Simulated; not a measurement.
# NbAs2 (C2/m): relaxation of cell and atoms with PBEsol

Aim: the relaxation of cell and atoms of NbAs2 with PBEsol.

Everything below comes from runs of the program. Logs are shortened: lines on timing, memory, paths and dates and some standing lists are left out, and cuts for length are marked.

### 1 The structure

The structure is monoclinic, space group C2/m (No. 12). Conventional cell: a = 9.368 Å, b = 3.396 Å, c = 7.799 Å, α = 90.00°, β = 119.42°, γ = 90.00°. Around Nb (site symmetry m) lie 8 As at 2.66 to 2.74 Å and 1 Nb at 3.04 Å. As (site symmetry m) is surrounded by 1 As at 2.44 Å and 3 Nb at 2.66 to 2.67 Å. As (site symmetry m) is surrounded by 5 Nb at 2.70 to 2.74 Å and 3 As at 2.98 to 3.07 Å.

### 2 Relaxation of cell and atoms, PBEsol

Input file input.yaml:

```yaml
crystal:
  lattice:
    - [4.684, -1.698, 0.0]
    - [4.684, 1.698, 0.0]
    - [-3.8309299028, 0.0, 6.79325968]
  atoms:
    - { symbol: Nb, position: [0.8426, 0.8426, 0.8035] }
    - { symbol: Nb, position: [0.1574, 0.1574, 0.1965] }
    - { symbol: As, position: [0.14, 0.14, 0.528] }
    - { symbol: As, position: [0.86, 0.86, 0.472] }
    - { symbol: As, position: [0.5941, 0.5941, 0.8916] }
    - { symbol: As, position: [0.4059, 0.4059, 0.1084] }
hamiltonian:
  xc: pbesol
  pseudopotentials: { kind: paw }
kpoints:
  mp_grid: { grid: [9, 9, 4] }
scf:
  occupations: { method: fermi_dirac, width: 0.05 }
output:
  forces: true
  stress: true
  eigenvalues: true
relax:
  f_tol: 0.01
  max_steps: 40
  cell: { stress_tol: 0.05 }
```

Potentials or basis: built-in PAW.

Launch:

```console
$ dft run input.yaml --threads 2 --pin off --max-ram 5632MiB --backend cpu --events-out ev --progress --plain --runs-dir out
```

The program printed:

```text
Warning: RAYON_NUM_THREADS=2 ignored (pool sized by the plan → 2); use --threads N
Engine: dft, x86_64-unknown-linux-gnu
Pseudopotentials: kind: paw
Pseudopotential: Nb, paw, valence charge 13, recommended cutoff 420 eV (normal), Nb.paw
Pseudopotential: As, paw, valence charge 15, recommended cutoff 420 eV (normal), As.paw
Functional definition: PBEsol
  exchange = pbesol_x
  correlation = pbesol_c
Crystal: 6 atoms, lattice volume = 108.059 Å³
Basis set: ecut = 420 eV, 2131 PW (Γ), exchange–correlation on 72×72×108 points (8 copies of the dense FFT grid, shifted against one another)
Bands: 52, of which v1, the nominal top of the filled ones, is band 43 counted from 1 (42 counted from 0)
Symmetry: 4 space group operations
Space group: C2/m (ITA 12), of the structure as read, at distance tolerance 4.8e-5 Å
k-points: 95 of 324
Non-local potential: Nb, projectors of the file, l = 0: 3, l = 1: 2, l = 2: 2, l = 3: 1
Non-local potential: As, projectors of the file, l = 0: 2, l = 1: 2, l = 2: 3, l = 3: 1
PAW form: soft (Blöchl's): semilocal exchange-correlation on the pseudo side does not see the compensation charge
PAW frozen core: Nb, regenerated for the run's functional, and the local potential with it (the file was generated under x = pbe(κ = 0.804, μ = 0.2195149727645171), c = pbe(β = 0.06672455060314922))
PAW frozen core: As, regenerated for the run's functional, and the local potential with it (the file was generated under x = pbe(κ = 0.804, μ = 0.2195149727645171), c = pbe(β = 0.06672455060314922))
PAW one-centre angular grid: Nb, 590 points (default); XC on 64 Gauss nodes
PAW one-centre angular grid: As, 590 points (default); XC on 64 Gauss nodes
Initial density: superposition of atomic densities (neutral atoms: chi_scale 0, normalization atom), corrected by the library's trained network
Initial wavefunctions: pseudopotential atomic-orbital guess
Functional: x = pbesol(κ = 0.804, μ = 0.12345679012345678), c = pbesol(β = 0.046)
SCF iter   1: F=—  HF=-28246.537891 eV  |F-HF|=—  |Δ(HF+E_count)|=         —  Δρ=5.17e-3  dr2=1.51e-2  ethr=1.77e-3  ⟨swp⟩=6.2  Hψ=18191  notcnv=0  defer=4
preconditioner: auto → Kerker (q_TF=auto, 2.626 Å⁻¹)  [metal: Δε(μ)=0.090 eV  Ē_g=7.704 eV  σ=0.050 eV  W_gap=0.41  n_scr=30 (ndim 8)  ℏωp=19.6 eV  f_vac=0.000  D(μ)=0.56/eV (n_scr^D=2)]
SCF iter   2: F=—  HF=-28246.537116 eV  |F-HF|=—  |Δ(HF+E_count)|=   7.75e-4  Δρ=3.02e-3  dr2=5.65e-3  ethr=1.76e-5  ⟨swp⟩=1.5  Hψ=7424  notcnv=0  defer=68
SCF iter   3: F=—  HF=-28246.537650 eV  |F-HF|=—  |Δ(HF+E_count)|=   5.34e-4  Δρ=4.70e-4  dr2=3.17e-4  ethr=6.57e-6  ⟨swp⟩=2.0  Hψ=5698  notcnv=0  defer=68
SCF iter   4: F=—  HF=-28246.537595 eV  |F-HF|=—  |Δ(HF+E_count)|=   5.44e-5  Δρ=1.69e-4  dr2=6.88e-5  ethr=3.68e-7  ⟨swp⟩=2.0  Hψ=8621  notcnv=0  defer=68
SCF iter   5: F=—  HF=-28246.537687 eV  |F-HF|=—  |Δ(HF+E_count)|=   9.20e-5  Δρ=4.23e-5  dr2=6.21e-6  ethr=8.00e-8  ⟨swp⟩=2.0  Hψ=8637  notcnv=0  defer=68
SCF iter   6: F=—  HF=-28246.537685 eV  |F-HF|=—  |Δ(HF+E_count)|=   2.15e-6  Δρ=1.42e-5  dr2=4.17e-7  ethr=7.22e-9  ⟨swp⟩=2.0  Hψ=8641  notcnv=0  defer=68
SCF iter   7: F=-28246.537685 eV  HF=-28246.537685 eV  |F-HF|=1.33e-7  |Δ(HF+E_count)|=   1.72e-7  Δρ=5.12e-6  dr2=7.90e-8  ethr=1.16e-10  ⟨swp⟩=8.1  Hψ=20311  notcnv=0
SCF 1 converged in 7 iterations: F = -28246.537685 eV  dr2 = 7.90e-8
relax step   1: F+E_penalty+E_count = -28246.53768466 eV  Δ(F+E_penalty+E_count) = +0.000e0 eV  max|allowed force component| = 1.875e-1 eV/Å  Δτ_max = 0.0000 Å  P = -2.370 GPa  Ω = 108.059 Å³  (7 SCF iters, dr2 threshold 1.00e-7 eV, accepted)
Crystal: 6 atoms, lattice volume = 103.197 Å³
Basis set: ecut = 420 eV, 2021 PW (Γ), exchange–correlation on 72×72×108 points (8 copies of the dense FFT grid, shifted against one another)
Initial density: handed on by an earlier stage of this run
Initial wavefunctions: those handed on with the density
iter 1 solved again at ethr=1.93e-4 eV; its pass at ethr=3.10e-3 eV (dr2=1.66e-1 eV) is discarded
[... 57 lines left out ...]
SCF iter   2: F=—  HF=-28246.554911 eV  |F-HF|=—  |Δ(HF+E_count)|=   6.56e-7  Δρ=9.18e-6  dr2=2.64e-8  ethr=4.65e-11  ⟨swp⟩=2.0  Hψ=8874  notcnv=0
SCF iter   3: F=—  HF=-28246.554911 eV  |F-HF|=—  |Δ(HF+E_count)|=   6.18e-9  Δρ=3.80e-6  dr2=5.41e-9  ethr=3.07e-11  ⟨swp⟩=1.0  Hψ=4940  notcnv=0
SCF iter   4: F=—  HF=-28246.554911 eV  |F-HF|=—  |Δ(HF+E_count)|=   1.48e-9  Δρ=5.84e-7  dr2=2.54e-10  ethr=6.29e-12  ⟨swp⟩=3.0  Hψ=9449  notcnv=0
iter 5 did not close the SCF: its close was put off for the readings that it lacked (scf_convergence_deferred on its scf_iter line)
SCF iter   5: F=-28246.554911 eV  HF=-28246.554911 eV  |F-HF|=0.00e0  |Δ(HF+E_count)|=  7.64e-11  Δρ=8.20e-8  dr2=7.41e-12  ethr=1.00e-12  ⟨swp⟩=2.0  Hψ=8835  notcnv=0
SCF iter   6: F=-28246.554911 eV  HF=-28246.554911 eV  |F-HF|=0.00e0  |Δ(HF+E_count)|=  7.28e-12  Δρ=2.19e-8  dr2=1.20e-12  ethr=1.00e-12  ⟨swp⟩=2.0  Hψ=14161  notcnv=0
SCF 6 converged in 6 iterations: F = -28246.554911 eV  dr2 = 1.20e-12
relax step   6: F+E_penalty+E_count = -28246.55491071 eV  Δ(F+E_penalty+E_count) = +2.797e-4 eV  max|allowed force component| = 1.625e-3 eV/Å  Δτ_max = 0.0000 Å  P = -0.003 GPa  Ω = 106.257 Å³  stress off target by 6.30e-3 GPa  SCF on the basis re-selected at this cell (its energy is not comparable with the rows above)  (6 SCF iters)
basis re-selected at this cell: Δ(F+E_penalty+E_count) = +2.797e-4 eV, ΔP = -0.001 GPa vs the last step (what re-selecting the basis moved, of the pressure what is left beyond the Pulay correction that the steps carried, after the strain that the cell walked since its last selection, with what the two solves' SCF thresholds leave and, on support functions, any second-order correction that the steps lacked; it is no measure of the basis error at this ecutwfc). This SCF's stress stands 6.30e-3 GPa from its target on what of the cell is left free (relax.cell.stress_tol is 5.00e-2 GPa) and its largest allowed force component is 1.63e-3 eV/Å (relax.f_tol is 1.00e-2 eV/Å): within both
SCF converged after 6 iterations
Free energy (F): -28246.554911 eV
Harris-Foulkes:  -28246.554911 eV  (|F-HF|=0.00e0)
Internal energy: -28246.549401 eV  (E = F + TS)
E sigma→0 (E₀):  -28246.552156 eV
Entropy (-TS):   -0.005509 eV (-0.918 meV/atom)
Fermi energy:    14.845416 eV
--- Per-component energies (eV) ---
  E_band       = -883.048672
  E_kinetic    = 1207.845165
  E_local      = -7291.975136  (includes V_loc(G=0)·N_el)
  E_nonlocal   = -2429.269759
  E_hartree    = 3836.907869
  E_xc         = -667.692342
  E_vxc        = -747.434969  (∫ρ·V_xc dr)
  E_paw        = -13209.357812  (= ΣΔE_a)
  E_vpaw       = 703.970193  (= ΣTr[D̂ρ^β])
  E_aug_tail   = 0.000044  (compensation charges beyond the density's cutoff)
  E_ewald      = -9697.250563
  E_core_change = 4.243133  (= ΣΔE_core)
  E_smearing   = -0.005509  (= −TS)
  E_closure    = 0.000000  (closes the sum)
  Σ components = -28246.554911   (vs F -28246.554911, Δ=0.00e0)
--- Forces (eV/Å), atoms counted from 1 ---
  atom   1  Nb     0.00078491    -0.00000000    -0.00162523
  atom   2  Nb    -0.00078491     0.00000000     0.00162523
  atom   3  As    -0.00029838    -0.00000000    -0.00010883
  atom   4  As     0.00029838     0.00000000     0.00010883
  atom   5  As     0.00017335    -0.00000000     0.00062077
  atom   6  As    -0.00017335     0.00000000    -0.00062077
  max |Σ_I F_I| component: 1.08e-19 eV/Å
--- Stress (GPa, compression-positive) ---
       -0.001011      -0.000000      -0.000334
       -0.000000      -0.001988      -0.000000
       -0.000334      -0.000000      -0.006278
  P = ⅓ Tr σ = -0.0031 GPa (-0.031 kbar)
--- Band table (eV; the first three rows and the last of 95) ---
  k-point 0: bands = ["-39.9905", "-39.9590", "-20.8266", "-20.7668", "-20.7663", "-20.7493", "-20.7193", "-20.6870", "-20.6736", "-20.6731", "-20.6670", "-20.6424", "-20.5215", "-20.5091", "-20.5050", "-20.5029", "-20.4872", "-20.4780", "-20.4779", "-20.4766", "-20.4703", "-20.4554", "-16.2995", "-16.1668", "-16.1357", "-16.0304", "-15.9989", "-15.9489", "0.9095", "2.8715", "4.5949", "6.2626", "8.7800", "9.6631", "10.1205", "12.1224", "12.8484", "12.9140", "13.0131", "13.0598", "13.6817", "13.9727", "14.5627", "15.6479", "16.0644", "16.8869", "17.7200", "17.8152", "18.4585", "18.5413", "19.5773", "19.9828"]
  k-point 1: bands = ["-39.9903", "-39.9592", "-20.8266", "-20.7668", "-20.7663", "-20.7494", "-20.7193", "-20.6870", "-20.6737", "-20.6732", "-20.6670", "-20.6423", "-20.5214", "-20.5091", "-20.5050", "-20.5029", "-20.4872", "-20.4780", "-20.4779", "-20.4765", "-20.4703", "-20.4554", "-16.2896", "-16.1723", "-16.1339", "-16.0318", "-15.9976", "-15.9555", "1.0745", "2.4863", "4.7731", "6.2705", "8.9699", "9.9265", "10.1243", "12.0774", "12.2488", "12.7608", "13.0367", "13.2311", "13.9205", "14.0137", "14.1199", "15.7297", "16.3722", "16.5623", "17.5785", "17.6435", "18.4522", "18.6304", "19.6363", "19.7683"]
  k-point 2: bands = ["-39.9901", "-39.9594", "-20.8266", "-20.7668", "-20.7663", "-20.7495", "-20.7193", "-20.6870", "-20.6737", "-20.6732", "-20.6670", "-20.6423", "-20.5213", "-20.5091", "-20.5050", "-20.5029", "-20.4872", "-20.4780", "-20.4780", "-20.4765", "-20.4703", "-20.4555", "-16.2786", "-16.1787", "-16.1322", "-16.0331", "-15.9963", "-15.9623", "1.3497", "2.0382", "4.8989", "6.2744", "9.3373", "9.8165", "10.5270", "11.3236", "12.7033", "12.7524", "12.7582", "13.0965", "13.4675", "14.1923", "14.6385", "14.9491", "16.9503", "16.9933", "17.0558", "17.5644", "18.1325", "18.6131", "19.5258", "19.7182"]
  k-point 94: bands = ["-39.9880", "-39.9573", "-20.8355", "-20.8043", "-20.7393", "-20.7267", "-20.7073", "-20.7025", "-20.6782", "-20.6701", "-20.6548", "-20.6511", "-20.5189", "-20.5092", "-20.5071", "-20.5018", "-20.4871", "-20.4808", "-20.4792", "-20.4779", "-20.4655", "-20.4550", "-16.2905", "-16.1893", "-16.1258", "-16.0640", "-16.0261", "-15.9468", "2.6881", "2.7283", "3.8923", "4.1201", "9.2729", "9.3960", "11.9901", "12.3474", "12.7142", "12.8363", "13.1434", "13.6827", "13.8531", "14.2382", "14.6602", "14.7297", "16.2561", "16.6587", "16.9537", "17.6782", "17.9456", "17.9838", "18.4886", "19.0002"]
--- Relaxed structure (5 steps of the walk, 4 accepted, 1 SCFs on fresh bases) ---
  F+E_penalty+E_count = -28246.55491071 eV   max|allowed force component| = 1.625e-3 eV/Å   (the final SCF, on the basis selected at the relaxed cell)
  cell:  # Å, volume = 106.2568 Å³
    - [4.664982742575709, -1.6816591857061651, 0.00022932995266399602]
    - [4.664982742575709, 1.6816591857061651, 0.00022932995266399867]
    - [-3.815043549670877, 5.009904767596144e-18, 6.77215253626607]
  atoms:
    - { symbol: Nb, position: [0.8432371122542099, 0.8432371122542099, 0.8044802280035632] }
    - { symbol: Nb, position: [0.15676288774579017, 0.15676288774579017, 0.19551977199643686] }
    - { symbol: As, position: [0.14117395776488892, 0.14117395776488892, 0.528216901471048] }
    - { symbol: As, position: [0.8588260422351113, 0.8588260422351113, 0.471783098528952] }
    - { symbol: As, position: [0.5947780229998434, 0.5947780229998434, 0.8917812099750759] }
    - { symbol: As, position: [0.4052219770001567, 0.4052219770001567, 0.10821879002492411] }
```

It took 66 s on 2 threads of AMD EPYC 7R13 (Zen 3), shared host; peak memory 0.74 GiB.

What came out:

```
Free energy                            : -28246.5549 eV
Relaxed volume                         : 17.71 Å³/atom
Relaxed cell                           : a = 4.959 Å, b = 4.959 Å, c = 7.773 Å, α = 117.50°, β = 117.50°, γ = 39.65°
Space group after relaxing (to 0.05 Å) : C2/m (No. 12)
Energy gained by relaxing              : 2.9 meV/atom
Ionic steps                            : 5
Pressure after relaxing                : 0.0 GPa
Band gap on the k mesh                 : none (metal or under the smearing width)
```

The path:
| step | energy change (eV) | largest force (eV/Å) | volume (Å³) |
| --- | --- | --- | --- |
| 1 | 0.0000 | 0.1948 | 108.06 |
| 2 | -0.0173 | 0.0508 | 106.31 |
| 3 | -0.0175 | 0.0201 | 106.23 |
| 4 | -0.0175 | 0.0018 | 106.26 |
| 5 | -0.0172 | 0.0018 | 106.26 |

Final structure:
```cif
data_structure
_symmetry_space_group_name_H-M 'P 1'
_symmetry_Int_Tables_number 1
_cell_length_a 4.9588
_cell_length_b 4.9588
_cell_length_c 7.7728
_cell_angle_alpha 117.496
_cell_angle_beta 117.496
_cell_angle_gamma 39.647
_cell_volume 106.26
loop_
_atom_site_label
_atom_site_type_symbol
_atom_site_fract_x
_atom_site_fract_y
_atom_site_fract_z
_atom_site_occupancy
Nb1 Nb 0.84324 0.84324 0.80448 1
Nb2 Nb 0.15676 0.15676 0.19552 1
As1 As 0.14117 0.14117 0.52822 1
As2 As 0.85883 0.85883 0.47178 1
As3 As 0.59478 0.59478 0.89178 1
As4 As 0.40522 0.40522 0.10822 1
```

Levels at points of the mesh, in eV from the Fermi level:
| k point | band 39 | band 40 | band 41 | band 42 | band 43 | band 44 | band 45 | band 46 | band 47 | band 48 |
| --- | --- | --- | --- | --- | --- | --- | --- | --- | --- | --- |
| (0.00, 0.00, 0.00) | -1.83 | -1.79 | -1.16 | -0.87 | -0.28 | 0.80 | 1.22 | 2.04 | 2.87 | 2.97 |
| (0.00, 0.00, -0.50) | -2.09 | -1.75 | -1.38 | -0.65 | -0.21 | 0.10 | 2.10 | 2.15 | 2.21 | 2.72 |

Caveat: the plane-wave basis is chosen anew once the cell has moved, so the energies of steps on either side of that aren't comparable; the PAW data sets come from PBE, with cores solved anew for the run's functional, which leaves a small shift of forces and pressure.
